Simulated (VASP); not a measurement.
Input of a VASP 6.6.1 run:

The input INCAR:

```
ALGO     = Normal         # electronic algorithm
EDIFF    = 1E-7           # SCF threshold, eV
ENCUT    = 520            # plane-wave cutoff, eV
GGA      = PE             # functional
ISIF     = 2              # what is computed and relaxed
ISMEAR   = -1             # smearing method
LASPH    = True           # aspherical terms in the spheres
LCHARG   = False          # write CHGCAR
LREAL    = False          # projectors in reciprocal space
LWAVE    = False          # write WAVECAR
NBANDS   = 16             # bands
NELM     = 100            # most SCF steps
PREC     = Accurate       # precision mode
SIGMA    = 0.05           # smearing width, eV
```

The input KPOINTS:

```
k-points
0
Gamma
  8 8 8
```

POSCAR

```
SiGe
1.0
    0.0000000000      2.7714621600      2.7714621600
    2.7714621600      0.0000000000      2.7714621600
    2.7714621600      2.7714621600      0.0000000000
Ge Si
1 1
Direct
    0.2500000000      0.2500000000      0.2500000000
    0.0000000000      0.0000000000      0.0000000000
```

Potentials or basis: VASP PAW PBE potentials, release 64 (Ge_d, Si).

The run is started by

```console
$ cat potpaw_PBE.64/Ge_d/POTCAR potpaw_PBE.64/Si/POTCAR > POTCAR
$ mpirun -np 1 vasp_std > vasp.out
```

Q: What does it give for the band gap on the k mesh?

A: 0.60 eV, indirect (least direct gap 1.66 eV).

Q: Estimate the pressure.

A: 2.3 GPa.

A k mesh can miss the band edges. A hybrid or GW would open this gap; PBE tends to underestimate it.

Time and hardware: the PBE single point behind this (2 atoms in its input) took 11 s (wall time) on one MPI rank of AMD EPYC 9R45 (Zen 5). The host was shared with other jobs, which can slow a run.
